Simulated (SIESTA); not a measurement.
The system is Bi2Te2S (Tetradymite).

```xyz
5
Lattice="2.1627 1.2486 10.0236 -2.1627 1.2486 10.0236 0.0000 -2.4973 10.0236" Properties=species:S:1:pos:R:3 pbc="T T T"
Bi    0.0000    0.0000   11.7877
Bi    0.0000    0.0000   18.2830
Te    0.0000    0.0000   23.6958
Te    0.0000    0.0000    6.3750
S     0.0000    0.0000    0.0000
```

Base run:

* Program: SIESTA 5.4.2
* Functional: LDA
* Potentials or basis: PseudoDojo 0.4 standard (LDA files)
* Basis: DZP (energy shift 0.003 Ry; two zetas on semicore shells)
* Grid cutoff: 500 Ry
* Energy shift: 0.003 Ry
* k mesh: 7 × 7 × 7
* Occupations: fermi-dirac, width 0.05 eV
* Spin: no spin polarisation

Its results: band gap on the k mesh 0.16 eV, direct; pressure -4.3 GPa; largest force 0.611 eV/Å.

Problem. The run is repeated on the same cell with these changes: functional from LDA to PBEsol; potentials or basis from PseudoDojo 0.4 standard (LDA files) to PseudoDojo 0.4 standard (PBEsol files). What comes out?

Solution. Band gap on the k mesh 0.18 eV, direct; pressure -3.1 GPa; largest force 0.536 eV/Å.

Caveats: spin-orbit coupling is left out, which as a rule narrows the gap of such compounds by several tenths of an eV; the basis of atomic orbitals isn't converged, which shifts pressures, moduli and gaps.

Wall time of the runs with 5 atoms in the input: LDA band structure, 5 min; PBEsol band structure, 5.3 min. They ran on one thread of Arm Neoverse V2. Launch command: `siesta < Bi2Te2S.fdf > Bi2Te2S.out 2>&1`. Each time covers all that its run computed. The hosts were shared with other jobs.
